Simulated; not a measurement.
# Hf3N2 (R-3m): zero-pressure volume and bulk modulus with RPBE

One table from this session's results is given with a row withheld; the runs are named, their logs left out.

Computed with an electronic-structure code (DFT RPBE, scalar-relativistic, plane waves, PAW, unless a step's input says otherwise).

2 further runs of the same task are left out: 1 that didn't finish, 1 set aside as unsound or not needed. Runs told in other sessions of the task aren't counted.

### The starting structure

It takes space group R-3m (No. 166, trigonal). The conventional cell has a = 3.204 Å, b = 3.204 Å, c = 23.187 Å, α = 90.00°, β = 90.00°, γ = 120.00°. Around Hf (site symmetry 3m) lie 3 N at 2.28 Å. Hf (site symmetry -3m) has 6 N at 2.25 Å in its first shell of neighbours. Around N (site symmetry 3m) lie 6 Hf at 2.25 to 2.28 Å.

As a file:

```cif
data_structure
_symmetry_space_group_name_H-M 'R-3m:H'
_symmetry_Int_Tables_number 166
_cell_length_a 3.2042
_cell_length_b 3.2042
_cell_length_c 23.1871
_cell_angle_alpha 90.000
_cell_angle_beta 90.000
_cell_angle_gamma 120.000
_cell_volume 206.16
loop_
_atom_site_label
_atom_site_type_symbol
_atom_site_symmetry_multiplicity
_atom_site_Wyckoff_symbol
_atom_site_fract_x
_atom_site_fract_y
_atom_site_fract_z
_atom_site_occupancy
Hf1 Hf 6 c 0.00000 0.00000 0.77945 1
Hf2 Hf 3 a 0.00000 0.00000 0.00000 1
N1 N 6 c 0.66667 0.33333 0.94460 1
```

An earlier run on this cell at PBE gave 4.75 GPa at 13.744 Å³/atom (8×8×8 mesh), no gap. The cell is compressed at this level.

The first run:

input.yaml

```yaml
crystal:
  lattice:
    - [1.6020929848, 0.924968816, 7.7290468162]
    - [-1.6020929848, 0.924968816, 7.7290468162]
    - [0.0, -1.8499376321, 7.7290468162]
  atoms:
    - { symbol: Hf, position: [0.7794451489, 0.7794451489, 0.7794451489] }
    - { symbol: Hf, position: [0.2205548511, 0.2205548511, 0.2205548511] }
    - { symbol: Hf, position: [0.0, 0.0, 0.0] }
    - { symbol: "N", position: [0.6112659349, 0.6112659349, 0.6112659349] }
    - { symbol: "N", position: [0.3887340651, 0.3887340651, 0.3887340651] }
basis:
  ecutwfc: 420
  ecutrho_ratio: 4
kpoints:
  mp_grid: { grid: [8, 8, 8] }
hamiltonian:
  xc: rpbe
scf:
  occupations: { method: gaussian, width: 0.05 }
output:
  forces: true
  stress: true
  eigenvalues: true
relax:
  f_tol: 0.02
  max_steps: 40
  cell: { stress_tol: 0.2, fix: [volume] }
```

Run with:

```
$ dft run input.yaml --threads 4 --pin off --max-ram 8192MiB --backend cpu --events-out ev --progress --plain --runs-dir out
```

Steps of the session up to this table: At the given cell; Stepping to 14.543 Å³/atom; Stepping to 14.311 Å³/atom; Volume × 0.98 of the new zero; Volume × 1.02 of the new zero; Volume × 0.96 of the new zero; Volume × 1.04 of the new zero.

One of the session's tables, all rows but one given; the rest of the session is left out.

It belongs to the step «Energy and pressure against volume». 

```
volume (Å³/atom)  energy (meV/atom)  pressure (GPa)
          13.738              15.26            8.81
          14.025                  ?               ?
          14.311               0.00            0.03
          14.597               3.36           -3.74
          14.883              13.13           -7.15
```

**Question.** Estimate the row for volume (Å³/atom) = 14.025.

Worked estimate for «energy (meV/atom)». A straight line through the neighbours (13.738, 15.26) and (14.311, 0.00) gives 15.26 + (0.00 − 15.26) × (14.025 − 13.738) / (14.311 − 13.738) = 7.62; a parabola fitted to 3 rows on both sides gives 3.95.

As computed: energy (meV/atom): 3.71; pressure (GPa): 4.20. In «energy (meV/atom)» the line misses by +3.91 and the parabola by +0.24.

Wall-clock times with 5 atoms in the input, where recorded: RPBE fixed-volume relaxation (7 runs), 26 to 34 s each; PBE fixed-volume relaxation, 29 s. They ran on 4 threads of Arm Neoverse V1. The times give a sense of scale, and aren't a controlled comparison. The hosts were shared with other jobs. The program was a development build.
